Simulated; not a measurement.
## ThTe: one input, then a changed one

The cell is COD entry 9008792, as deposited and not checked against the literature; nothing was relaxed. The listed cell was then made from it by scaling, straining or moving an atom.

First run: DFT, PBE, all-electron LAPW, scalar-relativistic.

```yaml
crystal:
  lattice:
    - [3.7526822459, 0.0, 0.0]
    - [0.0, 3.7526822459, 0.0]
    - [0.0, 0.0, 3.98008]
  atoms:
    - { symbol: Th, position: [0.0, 0.0, 0.0] }
    - { symbol: Te, position: [0.5, 0.5, 0.5] }
kpoints:
  mp_grid: { grid: [9, 9, 9] }
scf:
  occupations: { method: fermi_dirac, width: 0.05 }
hamiltonian:
  xc: pbe
  pseudopotentials: { kind: all_electron, lapw: { basis_error: 0.0005 } }
output:
  forces: true
  stress: true
  eigenvalues: true
```

Result: converged; pressure 2.07 GPa; no gap on the k mesh; 10 SCF iterations.

No spin–orbit coupling, which matters for the heavy atoms here.

A second run of a changed input logged this at its end:

```
  max |Σ_I F_I| component: 3.93e-24 eV/Å
--- Stress (GPa, compression-positive) ---
       21.471940       0.000000       0.000000
        0.000000      21.471940       0.000000
        0.000000       0.000000      30.492517
  P = ⅓ Tr σ = 24.4788 GPa (244.788 kbar)
--- Band table (eV) ---
  k-point 0: bands = ["-255.5306", "-163.3596", "-163.3596", "-163.2516", "-140.1898", "-90.2870", "-90.2870", "-90.1332", "-64.0343", "-63.9693", "-63.9693", "-63.9008", "-63.7687", "-19.5548", "-17.6842", "-17.6749", "-17.5513", "-17.5513", "-17.4986", "2.5613", "2.7294", "2.7294", "6.7148", "17.7214", "18.0252", "18.0727", "18.0727", "18.0970", "21.6580", "21.7633", "21.8830", "21.8830", "22.2980"]
```

What was wrong with the input?

One k-point for a small cell, by this change (others could give a like log):
```diff
@@ -8,7 +8,8 @@
     - { symbol: Te, position: [0.5, 0.5, 0.5] }
 kpoints:
-  mp_grid: { grid: [9, 9, 9] }
+  mp_grid: { grid: [1, 1, 1] }
 scf:
   occupations: { method: fermi_dirac, width: 0.05 }
+  max_iter: 80
 hamiltonian:
   xc: pbe
```

Of two timed runs behind this (inputs of 2 atoms), the shorter took 1.7 s of wall time and the longer 22 s, on one thread of AMD EPYC 9R14 (Zen 4), where recorded. Some hosts were shared with other jobs. The program was a development build.
